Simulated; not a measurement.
The system is CoSn2.

```
CELL_PARAMETERS angstrom
-3.18250 3.18250 2.72850
3.18250 -3.18250 2.72850
3.18250 3.18250 -2.72850
ATOMIC_POSITIONS crystal
Sn 0.84200 0.65800 0.50000
Sn 0.34200 0.84200 0.18400
Sn 0.15800 0.34200 0.50000
Sn 0.65800 0.15800 0.81600
Co 0.75000 0.75000 0.00000
Co 0.25000 0.25000 0.00000
```

Base run:

* Program: an electronic-structure code
* Functional: PBEsol
* Potentials or basis: built-in PAW
* Cutoff: 420 eV (not typed: the program's choice for these potentials)
* k mesh: 6 × 6 × 6
* Occupations: fermi-dirac, width 0.05 eV
* Spin: collinear spin, ferromagnetic start
* Starting moments: [0.0, 0.0, 0.0, 0.0, 1.5, 1.5] μB
* Fixed moment: 3 μB

Its results: pressure 0.1 GPa; site moments Sn +0.05; Co +1.32 μB; largest force 0.729 eV/Å.

**Question.** After a change of settings the same cell gave: pressure -2.0 GPa; site moments Sn +0.02; Co +0.91 μB; largest force 0.812 eV/Å. Which change was it?
A. fixed moment from 3 μB to 4 μB; moments at the start from [0.0, 0.0, 0.0, 0.0, 1.5, 1.5] to [0.0, 0.0, 0.0, 0.0, 2.0, 2.0]
B. fixed moment from 3 μB to 5 μB; moments at the start from [0.0, 0.0, 0.0, 0.0, 1.5, 1.5] to [0.0, 0.0, 0.0, 0.0, 2.5, 2.5]
C. fixed moment from 3 μB to 2 μB; moments at the start from [0.0, 0.0, 0.0, 0.0, 1.5, 1.5] to [0.0, 0.0, 0.0, 0.0, 1.0, 1.0]
D. fixed moment from 3 μB to 1 μB; moments at the start from [0.0, 0.0, 0.0, 0.0, 1.5, 1.5] to [0.0, 0.0, 0.0, 0.0, 0.5, 0.5]

**Answer.** C.

Caveats: the total moment is fixed, so each spin has its own Fermi level; the PAW data sets come from PBE, with cores solved anew for the run's functional, which leaves a small shift of forces and pressure; the thresholds are loose for stress.

Timing: 7 timed runs behind this (PBEsol single point; inputs of 6 atoms) took 27 to 40 s of wall time each (median 30 s), on 2 threads of Arm Neoverse N1. Launch command: `dft run input.yaml --threads 2 --pin off --max-ram 5632MiB --backend cpu --events-out ev --progress --plain --runs-dir out`. The hosts were shared, and the program was a development build.
